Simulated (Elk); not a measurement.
## Density of states of LuH2

```yaml
crystal:
  lattice:
    - [0.00000, 2.51650, 2.51650]
    - [2.51650, 0.00000, 2.51650]
    - [2.51650, 2.51650, 0.00000]
  atoms:
    - { symbol: Lu, position: [0.00000, 0.00000, 0.00000] }
    - { symbol: H, position: [0.25000, 0.25000, 0.25000] }
    - { symbol: H, position: [0.75000, 0.75000, 0.75000] }
```

The geometry is COD entry 9009021, unchecked; take it as a test cell.

No spin–orbit coupling, which matters for the heavy atoms here.

These are results of DFT, PBE, all-electron APW+lo, Dirac cores, scalar-relativistic bands (Elk 11.2.3 with local patches), not measurements.

Sampling and basis: a Γ-centred 8×8×8 k mesh, Fermi–Dirac smearing of 0.0272 eV, R·Kmax = 8 on the mean sphere radius, lmax = 10, no spin polarisation; no run of a second program bears this one out, and levels, gaps and moments can depend on Elk's basis and start.

States per eV and cell, averaged over 0.4 eV, from -9.4 to 6.6 eV, with energies (bin centres) from the Fermi level; empty bins are left out. The partial columns, the largest 4 alone, are parts inside the muffin-tin spheres by angular momentum, or the part between the spheres (interstitial), summed over atoms of an element.

| E (eV) | total | Lu f | interstitial | Lu d | H s |
| --- | --- | --- | --- | --- | --- |
| -9.3 | 0.02 | 0.00 | 0.01 | 0.00 | 0.01 |
| -8.9 | 0.09 | 0.00 | 0.05 | 0.00 | 0.02 |
| -8.5 | 0.15 | 0.00 | 0.09 | 0.00 | 0.04 |
| -8.1 | 0.21 | 0.00 | 0.12 | 0.00 | 0.05 |
| -7.7 | 0.27 | 0.00 | 0.15 | 0.00 | 0.07 |
| -7.4 | 0.36 | 0.00 | 0.20 | 0.01 | 0.10 |
| -7.0 | 0.52 | 0.01 | 0.27 | 0.02 | 0.15 |
| -6.6 | 0.76 | 0.03 | 0.38 | 0.05 | 0.22 |
| -6.2 | 0.88 | 0.06 | 0.41 | 0.06 | 0.26 |
| -5.8 | 1.10 | 0.18 | 0.44 | 0.09 | 0.31 |
| -5.4 | 4.83 | 3.13 | 0.78 | 0.19 | 0.64 |
| -5.0 | 22.37 | 21.39 | 0.52 | 0.10 | 0.31 |
| -4.7 | 11.19 | 10.16 | 0.51 | 0.11 | 0.33 |
| -4.3 | 2.28 | 0.76 | 0.71 | 0.17 | 0.53 |
| -3.9 | 0.88 | 0.22 | 0.30 | 0.09 | 0.23 |
| -3.5 | 0.35 | 0.07 | 0.12 | 0.05 | 0.10 |
| -3.1 | 0.20 | 0.03 | 0.07 | 0.03 | 0.06 |
| -2.7 | 0.12 | 0.02 | 0.04 | 0.02 | 0.04 |
| -2.3 | 0.08 | 0.01 | 0.03 | 0.01 | 0.03 |
| -2.0 | 0.13 | 0.01 | 0.07 | 0.03 | 0.02 |
| -1.6 | 0.29 | 0.00 | 0.18 | 0.08 | 0.01 |
| -1.2 | 0.55 | 0.00 | 0.34 | 0.16 | 0.01 |
| -0.8 | 0.69 | 0.01 | 0.43 | 0.21 | 0.01 |
| -0.4 | 0.67 | 0.01 | 0.40 | 0.22 | 0.01 |
| 0.0 | 0.64 | 0.01 | 0.37 | 0.22 | 0.01 |
| 0.4 | 0.60 | 0.01 | 0.33 | 0.23 | 0.01 |
| 0.7 | 0.58 | 0.01 | 0.30 | 0.24 | 0.01 |
| 1.1 | 0.52 | 0.00 | 0.25 | 0.24 | 0.01 |
| 1.5 | 0.74 | 0.00 | 0.32 | 0.39 | 0.00 |
| 1.9 | 1.14 | 0.01 | 0.48 | 0.60 | 0.00 |
| 2.3 | 1.64 | 0.01 | 0.73 | 0.78 | 0.01 |
| 2.7 | 1.36 | 0.02 | 0.61 | 0.63 | 0.01 |
| 3.1 | 1.02 | 0.01 | 0.42 | 0.51 | 0.01 |
| 3.4 | 0.89 | 0.01 | 0.35 | 0.47 | 0.01 |
| 3.8 | 0.93 | 0.01 | 0.35 | 0.50 | 0.01 |
| 4.2 | 1.50 | 0.02 | 0.57 | 0.75 | 0.02 |
| 4.6 | 1.72 | 0.03 | 0.64 | 0.86 | 0.03 |
| 5.0 | 1.31 | 0.02 | 0.43 | 0.74 | 0.04 |
| 5.4 | 1.62 | 0.02 | 0.46 | 1.00 | 0.05 |
| 5.8 | 2.33 | 0.02 | 0.64 | 1.46 | 0.07 |
| 6.1 | 1.85 | 0.03 | 0.60 | 0.95 | 0.10 |
| 6.5 | 1.93 | 0.03 | 0.66 | 0.87 | 0.11 |

**Question.** Which of the resolved shells contributes most within 0.3 eV of the Fermi level?

**Answer.** Lu d, with 36 % of all states there; H p follows with 2 %.

**Question.** Where is the centre of the filled Lu f states between -15 eV and the top of the filled states?

**Answer.** -4.97 eV from the Fermi level.

Time and hardware: the Elk run behind this (3 atoms in its input) took 78 s (wall time) on one thread (processor not recorded).
